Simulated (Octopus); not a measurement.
# InAs (P6_3mc) in Octopus: reference runs

How does InAs come out in PBE? The cell is run as given.

Everything below comes from runs of Octopus 16.4. Logs are shortened: lines on timing, memory, paths and dates and some standing lists are left out, and cuts for length are marked.

## Step 1: The crystal as given

Symmetry: P6_3mc, No. 186, hexagonal system. The conventional cell has a = 4.311 Å, b = 4.311 Å, c = 7.089 Å, α = 90.00°, β = 90.00°, γ = 120.00°. In (site symmetry 3m) is surrounded by 4 As at 2.64 to 2.65 Å. Around As (site symmetry 3m) lie 4 In at 2.64 to 2.65 Å.

Measurements of this composition are mostly on another form, of space group No. 216.

## Step 2: Single point, PBE

The input, inp:

```
CalculationMode = gs
UnitsOutput = eV_Angstrom
PeriodicDimensions = 3
ExperimentalFeatures = yes
PseudopotentialSet = pseudodojo_pbe
%LatticeParameters
 1*angstrom | 1*angstrom | 1*angstrom
%
%LatticeVectors
 4.3113997005 | 0 | 0
 -2.1556998503 | 3.7337816665 | 0
 0 | 0 | 7.08878558
%
%ReducedCoordinates
 "In" | 0.3333333333 | 0.6666666667 | 0.00058814
 "In" | 0.6666666667 | 0.3333333333 | 0.50058814
 "As" | 0.3333333333 | 0.6666666667 | 0.37491186
 "As" | 0.6666666667 | 0.3333333333 | 0.87491186
%
%Spacing
 0.12318285*angstrom | 0.12318285*angstrom | 0.12436466*angstrom
%
DerivativesOrder = 8
%KPointsGrid
 7 | 7 | 4
%
KPointsUseSymmetries = yes
XCFunctional = gga_x_pbe + gga_c_pbe
SmearingFunction = fermi_dirac
Smearing = 0.05*eV
ExtraStates = 8
Eigensolver = chebyshev_filter
ConvRelDens = 3e-7
MaximumIter = 120
%Output
 density | cube
 elf | cube
 potential | cube
%
```

Potentials or basis: pseudodojo_pbe (PseudoDojo 0.5, PBE).

Command:

```
OMP_NUM_THREADS=1 octopus > out.log
```

out.log:

```text
Running octopus

[... 17 lines left out ...]

****************************** Species *******************************
  Species 'In'
    type             : pseudopotential
    file             : 'In.upf'
    file format      : UPF2
    valence charge   : 13.0
    atomic number    :  49
    form on file     : kleinman-bylander
    lmax             : 2
    llocal           : -1
    projectors per l : 2
    total projectors : 6
    application form : kleinman-bylander
    orbitals         :  9
    bound orbitals   :  9

  Species 'As'
    type             : pseudopotential
    file             : 'As.upf'
    file format      : UPF2
    valence charge   : 15.0
    atomic number    :  33
    form on file     : kleinman-bylander
    lmax             : 2
    llocal           : -1
    projectors per l : 2
    total projectors : 6
    application form : kleinman-bylander
    orbitals         :  9
    bound orbitals   :  9

**********************************************************************

***************************** Symmetries *****************************
Space group No.  186
International: P6_3mc
Schoenflies: C6v^4
Info: The system has     6 symmorphic symmetries that can be used.
  Index                Rotation matrix                      Fractional translations
    1 :     1   0   0     0   1   0     0   0   1      0.000000    0.000000    0.000000
    2 :     0   1   0    -1  -1   0     0   0   1      0.000000    0.000000    0.000000
    3 :    -1  -1   0     1   0   0     0   0   1      0.000000    0.000000    0.000000
    4 :     1   1   0     0  -1   0     0   0   1      0.000000    0.000000    0.000000
    5 :     0  -1   0    -1   0   0     0   0   1      0.000000    0.000000    0.000000
    6 :    -1   0   0     1   1   0     0   0   1      0.000000    0.000000    0.000000
Info: The system also has     6 nonsymmorphic symmetries (not used for electrons).
    1 :     1   1   0    -1   0   0     0   0   1      0.000000   -0.000000   -0.500000
    2 :    -1   0   0     0  -1   0     0   0   1      0.000000    0.000000   -0.500000
    3 :     0  -1   0     1   1   0     0   0   1      0.000000    0.000000   -0.500000
    4 :     0   1   0     1   0   0     0   0   1      0.000000   -0.000000   -0.500000
    5 :     1   0   0    -1  -1   0     0   0   1      0.000000    0.000000   -0.500000
    6 :    -1  -1   0     0   1   0     0   0   1      0.000000    0.000000   -0.500000
**********************************************************************

Input: [CurvMethod = curv_affine]
Input: [DerivativesStencil = stencil_stargeneral]

****************************** Lattice *******************************
  Lattice Vectors [A]
    4.311400    0.000000    0.000000
   -2.155700    3.733782    0.000000
    0.000000    0.000000    7.088786
  Cell volume =           114.1140 [A^3]
  Reciprocal-Lattice Vectors [A^-1]
    1.457342    0.841397   -0.000000
    0.000000    1.682794    0.000000
    0.000000   -0.000000    0.886356
  Cell angles [degree]
    alpha =   90.000
    beta  =   90.000
    gamma =  120.000
**********************************************************************

Checking if the generated full k-point grid is symmetric

    28 k-points generated from parameters :
 ---------------------------------------------------
    n =    7    7    4

    s1  =  0.50  0.50  0.00

   index |      weight  |             coordinates              |
       1 |     0.005102 |    0.000000    0.000000    0.000000  |
       2 |     0.030612 |    0.142857    0.000000    0.000000  |
       3 |     0.010204 |    0.000000    0.000000    0.250000  |
       4 |     0.030612 |    0.142857    0.142857    0.000000  |
       5 |     0.030612 |    0.142857    0.000000    0.250000  |
       6 |     0.030612 |    0.000000    0.142857    0.250000  |
[... 20 lines left out ...]
      27 |     0.030612 |    0.428571    0.000000    0.500000  |
      28 |     0.030612 |    0.428571    0.142857    0.500000  |

Input: [SmearingFunction = fermi_dirac]
Input: [SymmetrizeDensity = yes]

******************************* States *******************************
Total electronic charge  =       56.000
Number of states         =       36
States block-size        =        4
**********************************************************************
[... 5 lines left out ...]
Simulation Box:
  Type = parallelepiped
  Lengths [A] = (   4.311,   4.311,   7.089)
Main mesh:
  Spacing [A] = ( 0.123, 0.123, 0.124)    volume/point [A^3] =      0.00163
  # inner mesh =      69825
  # total mesh =     162201
  Grid Cutoff [eV] =  2431.244699    Grid Cutoff [Ry] =   178.693205
**********************************************************************

Checking if the real-space grid is symmetric
Input: [StatesPack = yes]
Input: [StatesOrthogonalization = cholesky_serial]
[... 20 lines left out ...]
**********************************************************************

Info: FFT grid dimensions       = 35 x 35 x 57
      Total grid size           = 69825 (      0.5 MiB )
      Inefficient FFT grid. A better grid would be: 36 36 60
Input: [FilterPotentials = filter_TS]
Info: Pseudopotential for In
  Radii for localized parts:
    local part     =  1.2 A
    non-local part =  1.3 A
    orbitals       =  7.1 A

Info: Pseudopotential for As
  Radii for localized parts:
    local part     =  1.2 A
    non-local part =  1.3 A
    orbitals       =  5.3 A

Input: [RelativisticCorrection = non_relativistic]
[... 11 lines left out ...]
      Block       2 contains       4 states:       5 -       8
      Block       3 contains       4 states:       9 -      12
      Block       4 contains       4 states:      13 -      16
      Block       5 contains       4 states:      17 -      20
      Block       6 contains       4 states:      21 -      24
      Block       7 contains       4 states:      25 -      28
      Block       8 contains       4 states:      29 -      32
      Block       9 contains       4 states:      33 -      36
Info: Ground-state allocation done.
Info: Could not find 'restart/gs' directory for restart.
[... 15 lines left out ...]
Input: [LCAOScaleFactor = 1.000]
Input: [LCAOMaximumOrbitalRadius = 10.58 A]
Info: Unnormalized total charge =     56.017030
Info: Renormalized total charge =     56.000000

** Warning:
**   Symmetrization discrepancy ratio (scalar) =  4.95143E-06

Info: Setting up Hamiltonian.
Info: Performing initial LCAO calculation with     36 orbitals.
Info: Getting Hamiltonian matrix elements.

Eigenvalues [eV]
 #st  Spin   Eigenvalue      Occupation
#k =       1, k = (  0.000000,  0.000000,  0.000000)
   1   --   -33.246498       2.000000
   2   --   -33.245025       2.000000
   3   --   -33.244263       2.000000
   4   --   -33.230593       2.000000
   5   --   -33.230319       2.000000
   6   --   -33.211498       2.000000
[... 28 lines left out ...]
  35   --     9.350206       0.000000
  36   --    12.275748       0.000000
#k =       2, k = (  0.142857,  0.000000,  0.000000)
   1   --   -32.851845       2.000000
   2   --   -32.841096       2.000000
   3   --   -32.816782       2.000000
   4   --   -32.806445       2.000000
   5   --   -32.361408       2.000000
   6   --   -32.358248       2.000000
[... 28 lines left out ...]
  35   --     9.831006       0.000000
  36   --    12.660399       0.000000
[... 26 further k-points ...]
Fermi energy =     4.836036 eV
Info: Ground-state restart information will be written to 'restart/gs'.
Info: SCF using complex wavefunctions.
Info: Starting SCF iteration.

** Warning:
**   Symmetrization discrepancy ratio (scalar) =  4.12364E-03

*********************** SCF CYCLE ITER #    1 ************************
 etot  = -9.42685711E+03 abs_ev   =  2.20E+02 rel_ev   =  2.40E-01
 ediff =        3.46E+02 abs_dens =  2.72E+00 rel_dens =  4.85E-02
Matrix vector products: 700
Converged eigenvectors: 0

#  State  KPoint  Eigenvalue [eV]  Occupation    Error
      1       1      -33.248790    2.000000   ( 2.3E-06)
      1       3      -33.248790    2.000000   ( 3.7E-06)
      1       9      -33.248789    2.000000   ( 7.0E-06)
      1       2      -33.248761    2.000000   ( 3.5E-06)
      1       5      -33.248761    2.000000   ( 4.6E-06)
      1       6      -33.248761    2.000000   ( 5.1E-06)
      1      13      -33.248760    2.000000   ( 7.3E-06)
      1       4      -33.248724    2.000000   ( 5.1E-06)

  [output of 768 eigenvalues skipped: maximum error = 1.6E-01]

     28       6        1.941044    1.999599   ( 1.2E-01)
     27       2        2.015350    1.998230   ( 5.5E-02)
     28       2        2.115307    1.987003   ( 6.3E-02)
     27       3        2.145024    1.976576   ( 1.1E-01)
     28       3        2.146881    1.975700   ( 1.1E-01)
     26       1        2.182677    1.950906   ( 2.5E-02)
[... 9 lines left out ...]
     29      24        4.107088    0.000000   ( 2.5E-01)
     29      23        4.107514    0.000000   ( 2.1E-01)

  [output of 207 eigenvalues skipped: maximum error = 6.0E+00]

     36      18       15.403276    0.000000   ( 6.2E+00)
     36      28       15.518403    0.000000   ( 5.6E+00)
     36      14       15.592582    0.000000   ( 5.7E+00)
     36      27       15.637353    0.000000   ( 5.8E+00)
     36      12       15.678039    0.000000   ( 6.0E+00)
     36      26       16.019509    0.000000   ( 6.3E+00)
     36      21       16.140890    0.000000   ( 6.4E+00)
     36      24       18.333252    0.000000   ( 6.7E+00)

Density of states:

%-----------------------------%---------------------------------------
%-----------------------------%---------------------------------------
%-----------------------------%---------------------------------------
%-----------------------------%---------------------------------------
%-----------------------------%---------------------------------------
%-----------------------------%---------------------------------------
%-----------------------------%---------------------------------------
%-----------------------------%---------------------------------------
%-----------------------------%---------------------------------------
%-----------------------------%--%%------%--%%%%---%%%%%--------------
                                                ^

Fermi energy =     2.366792 eV

**********************************************************************

*********************** SCF CYCLE ITER #    2 ************************
 etot  = -9.40138385E+03 abs_ev   =  1.12E+01 rel_ev   =  1.23E-02
 ediff =        9.36E-01 abs_dens =  6.22E-01 rel_dens =  1.11E-02
Matrix vector products: 700
Converged eigenvectors: 0
[... 163 lines left out ...]
*********************** SCF CYCLE ITER #   16 ************************
 etot  = -9.38986944E+03 abs_ev   =  1.30E-04 rel_ev   =  1.44E-07
 ediff =        5.52E-06 abs_dens =  8.60E-07 rel_dens =  1.54E-08
Matrix vector products: 700
Converged eigenvectors: 0

#  State  KPoint  Eigenvalue [eV]  Occupation    Error
      1       1      -32.182832    2.000000   ( 1.1E-07)
      1       3      -32.182831    2.000000   ( 1.1E-07)
      1       9      -32.182830    2.000000   ( 1.1E-07)
      1       2      -32.182797    2.000000   ( 1.1E-07)
      1       6      -32.182796    2.000000   ( 1.1E-07)
      1       5      -32.182796    2.000000   ( 1.1E-07)
      1      13      -32.182795    2.000000   ( 1.1E-07)
      1       4      -32.182744    2.000000   ( 1.1E-07)

  [output of 768 eigenvalues skipped: maximum error = 9.7E-06]

     28       5        2.453275    1.999675   ( 4.7E-06)
     26       1        2.516068    1.998861   ( 2.7E-06)
     27       2        2.532289    1.998425   ( 4.6E-06)
     28       2        2.656785    1.981170   ( 4.4E-06)
     27       3        2.687908    1.965192   ( 5.3E-06)
     28       3        2.688242    1.964963   ( 5.1E-06)
[... 9 lines left out ...]
     29      24        4.183514    0.000000   ( 1.0E-05)
     29      23        4.183542    0.000000   ( 1.0E-05)

  [output of 207 eigenvalues skipped: maximum error = 4.4E-02]

     36       1       10.435525    0.000000   ( 4.3E-02)
     35      24       10.550100    0.000000   ( 1.4E-02)
     35      23       10.550999    0.000000   ( 1.9E-02)
     36      25       10.673289    0.000000   ( 2.2E-02)
     36      24       10.770652    0.000000   ( 1.2E-02)
     36      23       10.771937    0.000000   ( 1.7E-02)
     36      22       11.084476    0.000000   ( 2.1E-02)
     36      19       11.624661    0.000000   ( 1.6E-02)

Density of states:

%---------------------------------------------------------------------
%---------------------------------------------------------------------
%--------------------------------%------------------------------------
%--------------------------------%------------------------------------
%--------------------------------%------------------------------------
%--------------------------------%------------------------------------
%--------------------------------%------------------------------------
%--------------------------------%------------------------------------
%-------------------------------%%------------------------------------
%-------------------------------%%-----%------%%---%%%%---%%-%%%%%%---
                                                       ^

Fermi energy =     2.889583 eV

**********************************************************************

Info: SCF converged in   16 iterations

** Warning:
**   Some of the states are not fully converged!

Info: Number of matrix-vector products:      11200
Info: Writing output to static/

Info: Finished writing information to 'restart/gs'.

Octopus emitted 20 warnings.
```

Run time: 21 min. Hardware: 1 thread of Arm Neoverse V1, shared host; peak memory 2.7 GiB.

Results:

- Free energy: -9389.8708 eV
- Largest force: 0.010 eV/Å
- Band gap on the k mesh: none (metal or under the smearing width)

Forces in eV/Å, atoms in the order of the input:
```
In   0.000  0.000  0.010
In   0.000  0.000  0.010
As   0.000  0.000 -0.010
As   0.000  0.000 -0.010
```

Caveat: this crystal is a semiconductor, whose small gap the functional closes, so the metal is an error of the method.
